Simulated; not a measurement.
# GdAlCu: what a change of scf.mixing, scf.max_iter does

All numbers are calculated (PBEsol, collinear spin, no spin-orbit coupling; PAW set soft_2, 420 eV, k-mesh 8×6×6), not measured. These are the settings of the reference run.

Cell:

```
Gd Al Cu
1.0
     4.02819    0.00000    0.00000
     0.00000    6.02345    3.47766
     0.00000   -6.02345    3.47766
Gd Al Cu
3 3 3
Cartesian
  0.0000 3.5110 4.9283
  0.0000 0.0000 4.0541
  0.0000 -3.5110 4.9283
  2.0141 -4.6067 2.6597
  2.0141 0.0000 1.6359
  2.0141 4.6067 2.6597
  2.0141 -2.0078 3.4777
  2.0141 2.0078 3.4777
  0.0000 0.0000 6.9553
```

The reference run of this cell is solved again as a single point with these keys changed:

| key | reference run | changed run |
| --- | --- | --- |
| scf.mixing | not typed | {algorithm: anderson, beta: 0.005, ndim: 1} |
| scf.max_iter | not typed | 100 |

Q: How does the changed run end?

A: 

| quantity | reference run | changed run |
| --- | --- | --- |
| energy, changed less reference (meV an atom) | 0 | 0.0 |
| pressure (GPa) | 0.0 | 0.0 |
| largest force (eV/Å) | 0.00 | 0.00 |
| gap on the mesh (eV) | 0.00 | 0.00 |
| moment of the cell (μB) | 22.03 | 22.03 |

The results hardly move, so the changed setting does no harm here. It took 70 iterations.

Caveats: the reference run: Gd without a U keeps its half-filled shell, but its 4f levels lie too near the Fermi level; the reference run: open f or d shells may hold a state above the lowest; a single point, atoms not relaxed again.

Of two timed runs behind this (inputs of 9 atoms), the shorter took 2.9 min of wall time and the longer 6.3 min, on 8 threads of Arm Neoverse V2. Of these: PBEsol cell relaxation, 6.3 min. Launch command: `dft run input.yaml --threads 8 --pin off --max-ram 14336MiB --backend cpu --events-out ev --progress --plain --runs-dir out`. The hosts were shared, so the times are rough. The program was a development build.
